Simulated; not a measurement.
Runs of the program on SrAs2Pd2. It takes space group I4/mmm (No. 139, tetragonal). The conventional cell has a = 4.398 Å, b = 4.398 Å, c = 10.309 Å, α = 90.00°, β = 90.00°, γ = 90.00°. Pd (site symmetry -4m2) is surrounded by 4 As at 2.56 Å. Sr (site symmetry 4/mmm) has 8 As at 3.36 Å and 8 Pd at 3.39 Å as nearest neighbours. Around As (site symmetry 4mm) lie 1 As at 2.55 Å and 4 Pd at 2.56 Å. The cell is a database's computed one.

| task | level | spin | cell | k mesh | points for each segment of the path | gap on the mesh (eV) | pressure (GPa) | relaxed volume (Å³/atom) | largest force (eV/Å) |
| --- | --- | --- | --- | --- | --- | --- | --- | --- | --- |
| band structure | PBEsol | off | as given | 9 × 9 × 9 | 14 | none | -2.8 | - | 0.22 |
| band structure | PBEsol | SOC, no magnetisation | as given | 7 × 7 × 7 | 14 | none | (c) | - | (b) |
| relaxation of cell and atoms | PBEsol | off | relaxed | 9 × 9 × 9 | - | none | 0.0 | 19.38 | - |
| relaxation of cell and atoms | RPBE | off | relaxed | 9 × 9 × 9 | - | none | 0.0 | (a) | 0.01 |
| band structure | RPBE | off | as given | 9 × 9 × 9 | 14 | none | 4.5 | - | 0.12 |

Alike in all rows: potentials or basis built-in PAW; cutoff (eV) 420; smearing fermi-dirac 0.05 eV.

Estimate the missing entries.

(a) 21.05; (b) 0.18; (c) -2.9.

Caveats: the PAW data sets come from PBE, with cores solved anew for the run's functional, which leaves a small shift of forces and pressure; the plane-wave basis is chosen anew once the cell has moved, so the energies of steps on either side of that aren't comparable (some runs).

A k mesh can miss the band edges, and rows without SOC leave out spin-orbit coupling on As, Pd, Sr.

A gap of «none» marks a metal or a gap under the smearing width.

Wall times with 5 atoms in the input: RPBE band structure, 12 s; PBEsol band structure, 14 s; PBEsol cell relaxation, 29 s; RPBE cell relaxation, 29 s; PBEsol band structure with spin-orbit coupling, 2.4 min. They ran on 2 threads of Intel Xeon Platinum 8488C (Sapphire Rapids). Launch command: `dft run input.yaml --threads 2 --pin off --max-ram 5632MiB --backend cpu --events-out ev --progress --plain --runs-dir out`. Each time covers all that its run computed. The hosts were shared, so the times are rough. The program was a development build.
